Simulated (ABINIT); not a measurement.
Wanted: the native input for an ABINIT 10.8.3 (patched build) run.

```
Task                : single point
Functional          : BLYP
Potentials or basis : JTH PAW PBE v2.0
Cutoff              : 626 eV
k mesh              : 9 × 9 × 9
Occupations         : fermi-dirac, width 0.05 eV
Spin                : no spin polarisation
Fine-grid cutoff    : 1224.51 eV
```

Crystal: BeSe.

```
Se Be
1.0
     0.00000    2.53500    2.53500
     2.53500    0.00000    2.53500
     2.53500    2.53500    0.00000
Se Be
1 1
Direct
  0.75000 0.75000 0.75000
  0.00000 0.00000 0.00000
```

These files were run (other wordings do the same):

run.abi

```
# Pseudopotentials
pp_dirpath "./"
pseudos "Se.GGA_PBE-JTH.xml, Be.GGA_PBE-JTH.xml"

# Structure
acell 6.7747274576 6.7747274576 6.7747274576
rprim
     0.0000000000     0.7071067812     0.7071067812
     0.7071067812     0.0000000000     0.7071067812
     0.7071067812     0.7071067812     0.0000000000
ntypat 2
znucl 34 4
natom 2
typat 1 2
xcart
     7.1856835889     7.1856835889     7.1856835889
     0.0000000000     0.0000000000     0.0000000000

# Plane-wave basis
ecut 625.861884 eV
pawecutdg 45.0
pawxcdev 0

# k points
kptopt 1
ngkpt 9 9 9
nshiftk 1
shiftk 0.0 0.0 0.0

# Exchange and correlation
ixc -106131

# Bands and occupations
nband 9
occopt 3
tsmear 0.05 eV

# SCF cycle
nstep 100
tolvrs 1.0e-9

# Output
iomode 3
prtwf 0
prtden 0
prteig 0
prtebands 0
enunit 2
```

Potentials or basis: JTH PAW PBE v2.0.

The run is started by

```bash
$ abinit run.abi > log 2>&1
```

It gave:

* Pressure: 8.5 GPa
* Band gap on the k mesh: 2.88 eV, indirect (least direct gap 4.90 eV)
* Valence electrons inside the program's atomic spheres: Se 4.16; Be 2.56

Caveat: the PAW data sets were made with another functional, which shifts forces and pressure a little; an odd mesh through Γ misses points on the zone boundary, where band edges often lie.

It took 14 s on 1 thread of Arm Neoverse V1, on a shared host, peak memory 0.1 GiB.
